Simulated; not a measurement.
# Se2Br2: crystal against free molecules

Computed with DFT PBE+D3(BJ), scalar-relativistic, plane waves, PAW.

Settings: cutoff 420 eV, Γ-centred mesh 2×6×6 on the computed 8-atom cell, Gaussian smearing of 0.02 eV; no spin polarisation.

The relaxed primitive cell holds 2 Se2Br2 (symmetry kept; residual pressure 0.01 GPa). Each molecule is also computed alone in a box with 9 Å or more between images, first as cut from the crystal, then relaxed.

```xyz
8
Lattice="15.1455 0.0000 0.0000 0.0000 3.2006 2.3738 0.0000 -3.2006 2.3738" Properties=species:S:1:pos:R:3 pbc="T T T"
Se    0.7525    0.8810    1.5261
Se   14.3930   -0.8810    1.5261
Se    6.8203    0.8810    3.8999
Se    8.3252   -0.8810    3.8999
Br    2.5437   -2.8581    2.3317
Br   12.6018    2.8581    2.3317
Br    5.0290    0.3426    2.3317
Br   10.1165   -0.3426    2.3317
```

The lattice energy is -0.991 eV (-95.6 kJ/mol) a molecule against the relaxed free molecules, without zero-point or thermal terms. Free molecules keep the site symmetry that they have in the crystal, and one conformer stands for all of a formula. The molecules are strained by 0.087 eV each in the crystal, which takes 115.1 Å³ a molecule. The gap on the mesh is 0.93 eV in the crystal and 2.34 eV between the free molecule's highest filled and lowest empty level.

Cost: 3 runs of about 1.4 core-minutes in all, on Intel Xeon Platinum 8375C (Ice Lake) (shared hosts).